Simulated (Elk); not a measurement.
The system is Li2Se.

```xyz
3
Lattice="0.0000 3.0025 3.0025 3.0025 0.0000 3.0025 3.0025 3.0025 0.0000" Properties=species:S:1:pos:R:3 pbc="T T T"
Se    0.0000    0.0000    0.0000
Li    4.5038    4.5038    4.5038
Li    1.5012    1.5012    1.5012
```

Base run:

- Program: Elk 11.2.3 (patched build)
- Functional: TB-mBJ
- Potentials or basis: APW+lo
- rgkmax: 8
- k mesh: 8 × 8 × 8
- Occupations: fermi-dirac, width 0.05 eV
- Spin: no spin polarisation

Its results: band gap on the k mesh 4.13 eV, indirect (least direct gap 4.72 eV).

Q: The run is repeated on the same cell with these changes: functional from TB-mBJ to PBEsol. What comes out?

A: Band gap on the k mesh 2.85 eV, indirect (least direct gap 3.24 eV).

Caveats: this is a model potential without an energy functional, so only levels have meaning (some runs).

Not every run made on this cell is shown here.

Wall times with 3 atoms in the input: PBEsol band structure, 8.8 s; TB-mBJ band structure, 31 s. They ran on 8 threads of Arm Neoverse V2. Launch command: `OMP_NUM_THREADS=8 elk`. This isn't a like-for-like benchmark. The hosts were shared with other jobs.
